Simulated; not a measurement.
Level of theory: DFT PBE, scalar-relativistic, plane waves, PAW. Settings: cutoff 420 eV, Γ-centred meshes spaced at most about 0.3 Å⁻¹, and about 0.25 Å⁻¹ or finer for metals (2π included), Gaussian smearing. No spin polarisation.

Temperature and zero-point effects are left out.

Problem. Which of these relaxed structures of Bi4Se3 is the lowest in energy?
A.

```
Bi Se
1.0
     2.15716    1.24544   13.83869
    -2.15716    1.24544   13.83869
     0.00000   -2.49088   13.83869
Bi Se
4 3
Direct
  0.28836 0.28836 0.28836
  0.71164 0.71164 0.71164
  0.14560 0.14560 0.14560
  0.85440 0.85440 0.85440
  0.00000 0.00000 0.00000
  0.41502 0.41502 0.41502
  0.58498 0.58498 0.58498
```

B.

```
Bi Se
1.0
    -3.67268    3.67268    3.67268
     3.67268   -3.67268    3.67268
     3.67268    3.67268   -3.67268
Bi Se
4 3
Direct
  0.50000 0.50000 0.50000
  0.00000 0.00000 0.50000
  0.00000 0.50000 0.00000
  0.50000 0.00000 0.00000
  0.00000 0.50000 0.50000
  0.50000 0.00000 0.50000
  0.50000 0.50000 0.00000
```

C.

```
Bi Se
1.0
     5.48017    0.00000    0.00000
    -2.74009    4.74597    0.00000
     0.00000    0.00000    9.67030
Bi Se
4 3
Direct
  0.33333 0.66667 0.66731
  0.66667 0.33333 0.66731
  0.66667 0.33333 0.33270
  0.33333 0.66667 0.33270
  0.50000 0.00000 0.00000
  0.00000 0.50000 0.00000
  0.50000 0.50000 0.00000
```

D.

```
Bi Se
1.0
     6.12494    0.00000    0.00000
     0.00000    6.12494    0.00000
     0.00000    0.00000    6.12494
Bi Se
4 3
Direct
  0.50000 0.00000 0.00000
  0.00000 0.50000 0.00000
  0.00000 0.00000 0.50000
  0.00000 0.00000 0.00000
  0.00000 0.50000 0.50000
  0.50000 0.00000 0.50000
  0.50000 0.50000 0.00000
```

Solution. A. The next of these, D, lies 252 meV/atom higher. Forms: A R-3m; D Pm-3m; B Im-3m; C P6/mmm. Counting Se atoms around Bi (those within 1.25 times the shortest such distance or 1.15 times the sum of covalent radii; the shortest distance is added where it is long for a bond; a slash parts the counts of unlike sites): A has Bi 3 from 3.6 Å/6; D has Bi 4/12 from 4.3 Å; B has Bi 6 from 3.2 Å; C has Bi 3 from 3.6 Å. Origin: A, reached from a cell as deposited in COD, among other starts; B, C and D, invented.

Spin–orbit coupling, which can matter for Bi, is left out. Cells relaxed within their symmetry can be saddle points. Some candidate types were left out of the draw beforehand, so a known form may be missing.
